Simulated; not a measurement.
# How InP$_{3}$ stores the work of compression

These are results of DFT PBE, scalar-relativistic, plane waves, PAW, not measurements. (420 eV cutoff, 6×6×6 k-mesh, Gaussian smearing of 0.10 eV, no spin polarisation)

Reference structure (relaxed):

```
In P
1.0
     3.76170    2.17182    3.39405
    -3.76170    2.17182    3.39405
     0.00000   -4.34364    3.39405
In P
2 6
Direct
  0.27125 0.27125 0.27125
  0.72875 0.72875 0.72875
  0.79799 0.24289 0.79799
  0.79799 0.79799 0.24289
  0.24289 0.79799 0.79799
  0.20201 0.75711 0.20201
  0.75711 0.20201 0.20201
  0.20201 0.20201 0.75711
```

Cell and atoms were relaxed at each target pressure within the start's symmetry (R-3m), at zero temperature; other phases can be more stable under pressure. H = E + PV with P the target; E is the free energy at the smearing used, whose derivative the pressure is, per atom and counted from zero pressure.

| P (GPa) | V (Å³/atom) | E − E0 (meV) | H − H0 (meV) |
| --- | --- | --- | --- |
| 0 | 20.796 | 0.0 | 0.0 |
| 2 | 20.020 | 4.7 | 254.6 |
| 5 | 19.092 | 24.5 | 620.3 |
| 10 | 17.952 | 77.0 | 1197.4 |
| 20 | 16.400 | 218.5 | 2265.7 |

Task: Thermodynamics gives dH/dP = V along a relaxed path. Integrate V over P by the trapezoid rule and compare with the computed enthalpies.

Result: With 1 eV/Å³ = 160.22 GPa, each step adds the mean volume times ΔP / 160.22:
```json
{"P (GPa)": "2", "∫V dP (meV)": "254.8", "H − H0 (meV)": "254.6", "difference (meV)": "0.2"}
{"P (GPa)": "5", "∫V dP (meV)": "620.9", "H − H0 (meV)": "620.3", "difference (meV)": "0.6"}
{"P (GPa)": "10", "∫V dP (meV)": "1199.0", "H − H0 (meV)": "1197.4", "difference (meV)": "1.5"}
{"P (GPa)": "20", "∫V dP (meV)": "2271.0", "H − H0 (meV)": "2265.7", "difference (meV)": "5.3"}
```

V(P) curves upward, so the trapezoid rule runs high; integrating a smooth curve through the same points puts that excess at about 4.9 meV at 20 GPa, against the 5.3 meV found.

Task: At 20 GPa, how much of the enthalpy change is stored energy and how much is the PV term?

Result: E rises by 218 meV/atom and PV is 20 × 16.400 / 160.22 = 2047 meV/atom, so PV makes 90 % of ΔH. So between rival structures at high pressure a small difference in volume can outweigh the difference in energy: 1 % of this volume is worth 20.5 meV/atom at this pressure.

Task: What bulk modulus do the lowest pressures give?

Result: From the pressures that the runs reached, -2.00 GPa (21.850 Å³) and 2.01 GPa (20.020 Å³), B = −ΔP/Δln V = 4.01 / 0.0875 = 46 GPa, a mean over that range.

Cost: 6 of the runs behind this (inputs of 8 atoms) took 19 to 60 s of wall time each (median 55 s), on 2 threads of Intel Xeon 6975P-C (Granite Rapids) or Intel Xeon at 2.7 GHz. Of these: PBE cell relaxation, 19 s. Launch command of the longest: `dft run input.yaml --threads 2 --pin off --max-ram 5120MiB --backend cpu --events-out ev --progress --plain --runs-dir out`. The hosts were shared, and the program was a development build.
